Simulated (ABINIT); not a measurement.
# ZrTiN2 (P4/mmm) in ABINIT: reference runs

How does ZrTiN2 come out in PBE? The cell is run as given and disturbed.

Everything below comes from runs of ABINIT 10.8.3 (patched build). Logs are shortened: lines on timing, memory, paths and dates and some standing lists are left out, and cuts for length are marked. The log counts tension as positive stress, the text compression.

### 1 The structure

The structure is tetragonal, space group P4/mmm (No. 123). The conventional cell has a = 3.159 Å, b = 3.159 Å, c = 4.460 Å, α = 90.00°, β = 90.00°, γ = 90.00°. Zr (site symmetry 4/mmm) is surrounded by 6 N at 2.23 Å. Ti (site symmetry 4/mmm) has 6 N at 2.23 Å as nearest neighbours. Around N (site symmetry 4/mmm) lie 2 Ti at 2.23 Å and 4 Zr at 2.23 Å. N (site symmetry 4/mmm) is surrounded by 2 Zr at 2.23 Å and 4 Ti at 2.23 Å.

The cell comes from a database or a generator and needn't be the stable form of this composition.

### 2 Single point, PBE

Input file run.abi:

```
pp_dirpath "./"
pseudos "Zr.GGA_PBE-JTH.xml, Ti.GGA_PBE-JTH.xml, N.GGA_PBE-JTH.xml"

structure "poscar:POSCAR"
natom 4

ecut 26.0
pawecutdg 48.0

kptopt 1
ngkpt 8 8 6
nshiftk 1
shiftk 0.0 0.0 0.0

ixc 11

nband 21
occopt 3
tsmear 0.05 eV

nstep 100
tolvrs 1.0e-9

iomode 3
prtwf 0
prteig 0
prtebands 0
enunit 2
prtden 1
prtvha 1
prtvclmb 1
prtpot 1
```

Input file POSCAR:

```
ZrTiN2
1.0
    3.1587430000      0.0000000000      0.0000000000
    0.0000000000      3.1587430000      0.0000000000
    0.0000000000      0.0000000000      4.4596630000
Zr Ti N
1 1 2
Direct
    0.0000000000      0.0000000000      0.0000000000  Zr
    0.5000000000      0.5000000000      0.5000000000  Ti
    0.5000000000      0.5000000000      0.0000000000  N
    0.0000000000      0.0000000000      0.5000000000  N
```

Potentials or basis: JTH PAW PBE v2.0.

Run with:

```
$ abinit run.abi > log 2>&1
```

run.abo:

```text
.Version 10.8.3 of ABINIT
 Symmetries : space group P4/m m m (#123); Bravais tP (primitive tetrag.)
================================================================================
 Values of the parameters that define the memory need of the present run
     intxc =       0    ionmov =       0      iscf =      17    lmnmax =      18
     lnmax =       6     mgfft =      40  mpssoang =       3    mqgrid =    3001
     natom =       4  nloc_mem =       2    nspden =       1   nspinor =       1
    nsppol =       1      nsym =      16    n1xccc =       1    ntypat =       3
    occopt =       3   xclevel =       2
       mpw =        1924          nfft =       36000          nkpt =          60
 PAW method is used; the additional fine FFT grid is defined by:
   mgfftf=        54    nfftf =     86400
================================================================================
================================================================================

--------------------------------------------------------------------------------
------------- Echo of variables that govern the present computation ------------
--------------------------------------------------------------------------------
 -outvars: echo values of preprocessed input variables --------
            acell      1.0000000000E+00  1.0000000000E+00  1.0000000000E+00 Bohr
              amu      9.12240000E+01  4.78800000E+01  1.40067400E+01
             ecut      2.60000000E+01 Hartree
           enunit           2
                       outvar_i_n : Printing only first  50 k-points.
              ixc          11
                       outvar_i_n : Printing only first  50 k-points.
         kptrlatt        8    0    0      0    8    0      0    0    6
          kptrlen      4.77532734E+01
            natom           4
            nband          21
            ngfft          30      30      40
          ngfftdg          40      40      54
             nkpt          60
            nstep         100
             nsym          16
           ntypat           3
                       prtocc : prtvol=0, do not print more k-points.
           occopt           3
        pawecutdg      4.80000000E+01 Hartree
         pawxcdev           0
        prtebands           0
           prteig           0
           prtpot           1
         prtvclmb           1
           prtvha           1
            prtwf           0
            rprim      5.9691591721E+00  0.0000000000E+00  0.0000000000E+00
                       0.0000000000E+00  5.9691591721E+00  0.0000000000E+00
                       0.0000000000E+00  0.0000000000E+00  8.4275416838E+00
          spgroup         123
           tolvrs      1.00000000E-09
           tsmear      1.83746611E-03 Hartree
            typat      1  2  3  3
           useylm           1
                       outvars : Printing only first  50 k-points.
[... 186 lines left out ...]
              =  0.529177210544  0.529177210544  0.529177210544 angstroms
 Fermi (or HOMO) energy (hartree) =   0.45992   Average Vxc (hartree)=  -0.45618
 Eigenvalues (hartree) for nkpt=  60  k points:
 kpt#   1, nband= 21, wtk=  0.00260, kpt=  0.0000  0.0000  0.0000 (reduced coord)
  -1.66817   -1.35090   -0.79651   -0.79294   -0.79294   -0.54986   -0.53737   -0.53737
  -0.14257   -0.11045    0.27630    0.34603    0.34703    0.34703    0.37577    0.37577
   0.37786    0.44272    0.44272    0.44409    0.48855
      occupation numbers for kpt#   1
   2.00000    2.00000    2.00000    2.00000    2.00000    2.00000    2.00000    2.00000
   2.00000    2.00000    2.00000    2.00000    2.00000    2.00000    2.00000    2.00000
   2.00000    1.99983    1.99983    1.99964    0.00000
 prteigrs : prtvol=0 or 1, do not print more k-points.

 Fermi (or HOMO) energy (eV) =  12.51509   Average Vxc (eV)= -12.41324
 Eigenvalues (   eV  ) for nkpt=  60  k points:
 kpt#   1, nband= 21, wtk=  0.00260, kpt=  0.0000  0.0000  0.0000 (reduced coord)
 -45.39328  -36.75984  -21.67415  -21.57699  -21.57699  -14.96236  -14.62268  -14.62268
  -3.87951   -3.00555    7.51843    9.41592    9.44309    9.44309   10.22526   10.22526
  10.28215   12.04703   12.04703   12.08425   13.29425
 prteigrs : prtvol=0 or 1, do not print more k-points.

--- !EnergyTerms
iteration_state     : {dtset: 1, }
comment             : Components of total free energy in Hartree
kinetic             :  3.18430728248788E+01
hartree             :  1.88537895655481E+01
xc                  : -1.55394333256416E+01
Ewald energy        : -1.07338365867967E+02
psp_core            :  5.35356623621104E+00
local_psp           : -7.27571939053266E+01
PAW spherical_terms :  1.31219366184403E+01
internal            : -1.26462627853857E+02
'-kT*entropy'       : -7.92573149178619E-04
total_energy        : -1.26463420427006E+02
total_energy_eV     : -3.44124497922715E+03
...

--- !EnergyTermsDC
iteration_state     : {dtset: 1, }
comment             : '"Double-counting" decomposition of free energy'
band_energy         : -1.02914277230175E+01
Ewald energy        : -1.07338365867967E+02
psp_core            :  5.35356623621104E+00
xc_dc               : -1.65547467004599E+01
PAW spherical_terms :  2.36834847188901E+00
internal            : -1.26462625583344E+02
'-kT*entropy'       : -7.92573149178619E-04
total_energy_dc     : -1.26463418156494E+02
total_energy_dc_eV  : -3.44124491744335E+03
...

--- !EnergyTermsWithPAWCore
iteration_state     : {dtset: 1, }
comment             : 'Components of total free energy, including PAW core contributions'
Total energy        : -4.56237410262513E+03
Total energy DC     : -4.56237410035462E+03
Total energy (eV)   : -1.24148523905193E+05
Total energy DC (eV): -1.24148523843410E+05
...

 Cartesian components of stress tensor (hartree/bohr^3)
  sigma(1 1)=  9.63703735E-05  sigma(3 2)=  0.00000000E+00
  sigma(2 2)=  9.63703735E-05  sigma(3 1)=  0.00000000E+00
  sigma(3 3)=  7.50726127E-05  sigma(2 1)=  0.00000000E+00

-Cartesian components of stress tensor (GPa)         [Pressure= -2.6264E+00 GPa]
- sigma(1 1)=  2.83531428E+00  sigma(3 2)=  0.00000000E+00
- sigma(2 2)=  2.83531428E+00  sigma(3 1)=  0.00000000E+00
- sigma(3 3)=  2.20871252E+00  sigma(2 1)=  0.00000000E+00

== END DATASET(S) ==============================================================
================================================================================

 -outvars: echo values of variables after computation  --------
            acell      1.0000000000E+00  1.0000000000E+00  1.0000000000E+00 Bohr
           etotal     -1.2646341816E+02
            fcart     -0.0000000000E+00 -0.0000000000E+00 -0.0000000000E+00
                      -0.0000000000E+00 -0.0000000000E+00 -0.0000000000E+00
                      -0.0000000000E+00 -0.0000000000E+00 -0.0000000000E+00
                      -0.0000000000E+00 -0.0000000000E+00 -0.0000000000E+00
            rprim      5.9691591721E+00  0.0000000000E+00  0.0000000000E+00
                       0.0000000000E+00  5.9691591721E+00  0.0000000000E+00
                       0.0000000000E+00  0.0000000000E+00  8.4275416838E+00
           strten      9.6370373487E-05  9.6370373487E-05  7.5072612729E-05
                       0.0000000000E+00  0.0000000000E+00  0.0000000000E+00
           xangst      0.0000000000E+00  0.0000000000E+00  0.0000000000E+00
                       1.5793715000E+00  1.5793715000E+00  2.2298315000E+00
                       1.5793715000E+00  1.5793715000E+00  0.0000000000E+00
                       0.0000000000E+00  0.0000000000E+00  2.2298315000E+00
             xred      0.0000000000E+00  0.0000000000E+00  0.0000000000E+00
                       5.0000000000E-01  5.0000000000E-01  5.0000000000E-01
                       5.0000000000E-01  5.0000000000E-01  0.0000000000E+00
                       0.0000000000E+00  0.0000000000E+00  5.0000000000E-01
 Calculation completed.
```

Run time: 68 s. Hardware: 1 thread of Intel Xeon 6975P-C (Granite Rapids), shared host; peak memory 0.19 GiB.

What came out:

```
Free energy                                           : -3441.2449 eV
Pressure                                              : -2.6 GPa
Band gap on the k mesh                                : none (metal or under the smearing width)
Valence electrons inside the program's atomic spheres : Zr 9.11; Ti 10.19; N 2.56, 2.53
```

Stress tensor (GPa, compression positive):
```
-2.84  0.00  0.00
 0.00 -2.84  0.00
 0.00  0.00 -2.21
```

Levels at points of the mesh, in eV from the Fermi level:
| k point | band 15 | band 16 | band 17 | band 18 | band 19 | band 20 |
| --- | --- | --- | --- | --- | --- | --- |
| (0.00, 0.00, 0.00) | -2.29 | -2.29 | -2.23 | -0.47 | -0.47 | -0.43 |
| (0.50, 0.00, 0.00) | -4.68 | -4.04 | 0.62 | 1.11 | 1.34 | 2.18 |
| (0.50, 0.50, 0.00) | -3.04 | -2.97 | -2.97 | -2.60 | 1.51 | 1.89 |
| (0.00, 0.00, 0.50) | -3.13 | -3.13 | -2.19 | -1.74 | 0.84 | 1.33 |
| (0.50, 0.00, 0.50) | -5.03 | -5.02 | 1.33 | 1.46 | 1.63 | 3.41 |
| (0.50, 0.50, 0.50) | -4.28 | -4.28 | 0.53 | 0.53 | 1.67 | 1.67 |

(Continued in part 2 of 2.)
